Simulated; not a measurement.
A 4-atom cell of BaAlSiH (P3m1) from a materials database, relaxed with r2SCAN. Ba has 3 H at 2.59 Å and 6 Si at 3.47–3.78 Å; Al has 1 H at 1.73 Å and 3 Si at 2.53 Å; Si has 3 Al at 2.53 Å and 6 Ba at 3.47–3.78 Å; H has 1 Al at 1.73 Å and 3 Ba at 2.59 Å.

Space group P3m1 (No. 156). a = 4.319 Å, b = 4.319 Å, c = 5.253 Å, α = 90.00°, β = 90.00°, γ = 120.00°
```json
{"atom": "Ba", "site": "1a", "symmetry": "3m.", "x": "0.0000", "y": "0.0000", "z": "0.0014"}
{"atom": "Al", "site": "1c", "symmetry": "3m.", "x": "0.6667", "y": "0.3333", "z": "0.4635"}
{"atom": "Si", "site": "1b", "symmetry": "3m.", "x": "0.3333", "y": "0.6667", "z": "0.5430"}
{"atom": "H", "site": "1c", "symmetry": "3m.", "x": "0.6667", "y": "0.3333", "z": "0.1350"}
```

5 runs of the program on this cell differ in the functional (and in the settings that go with it). Levels are in eV from each run's valence top; v1 is the last filled band, c1 the first empty one.

Run A, mean stress -0.4 GPa (compression positive):
```tsv
point	v5	v3	v1	c1	c2	c3
Γ	-9.73	-0.77	-0.39	1.99	3.86	3.86
M	-7.51	-3.39	-0.47	1.20	3.09	3.73
K	-7.16	-3.29	-0.74	1.79	3.49	4.62
A	-8.75	-0.07	-0.04	2.54	2.54	2.59
```

Run B, mean stress 0.0 GPa (compression positive):
```tsv
point	v5	v3	v1	c1	c2	c3
Γ	-9.06	-0.68	-0.39	1.72	3.42	3.42
M	-7.02	-3.18	-0.47	0.97	2.83	3.37
K	-6.69	-3.08	-0.71	1.52	3.19	4.24
A	-8.21	-0.09	-0.03	2.19	2.19	2.33
```

Run C, mean stress -3.0 GPa (compression positive):
```tsv
point	v5	v3	v1	c1	c2	c3
Γ	-8.72	-0.78	-0.45	1.29	3.06	3.06
M	-6.76	-3.02	-0.55	0.71	2.28	2.93
K	-6.44	-3.06	-0.75	1.18	2.74	3.76
A	-7.86	-0.12	-0.03	1.73	1.83	1.83
```

Run D, mean stress -0.5 GPa (compression positive):
```tsv
point	v5	v3	v1	c1	c2	c3
Γ	-9.84	-0.82	-0.40	2.61	4.53	4.53
M	-7.61	-3.47	-0.48	1.80	3.75	4.39
K	-7.25	-3.38	-0.77	2.42	4.15	5.30
A	-8.85	-0.06	-0.06	3.18	3.18	3.23
```

Run E, mean stress -0.1 GPa (compression positive):
```tsv
point	v5	v3	v1	c1	c2	c3
Γ	-9.02	-0.76	-0.40	1.74	3.53	3.53
M	-6.99	-3.16	-0.50	1.05	2.80	3.41
K	-6.66	-3.13	-0.73	1.59	3.22	4.28
A	-8.13	-0.08	-0.04	2.26	2.27	2.27
```

Question: Match the runs to LDA, r2SCAN, HSE06, DDH-PBE0, PBE0.

Answer: A is HSE06, B is r2SCAN, C is LDA, D is PBE0, E is DDH-PBE0. In order of the gap: LDA 0.65, r2SCAN 0.97, DDH-PBE0 1.03, HSE06 1.20, PBE0 1.80 eV.

No spin polarisation and no zero-point or thermal motion.

The runs are scalar-relativistic, without spin-orbit coupling.

The stress of a hybrid is loosely converged in these runs.

The meshes of the hybrids are coarse, so their gaps aren't converged to the digits shown.

Timing: 9 timed runs behind this (inputs of 4 atoms) needed 10 s to 3.7 min of wall time each (median 31 s), on 2 threads of Arm Neoverse V1. Among them: LDA single point, 10 s; PBE band structure, 13 s; PBE relaxation, 16 s; r2SCAN relaxation, 31 s; PBE0 single point, 2.5 min; HSE06 single point, 2.6 min. Launch command: `dft run input.yaml --threads 2 --pin off --max-ram 2211MiB --backend cpu --events-out ev --progress --plain --runs-dir out`. The times give a sense of scale, and aren't a controlled comparison. The hosts were shared, and the program was a development build.
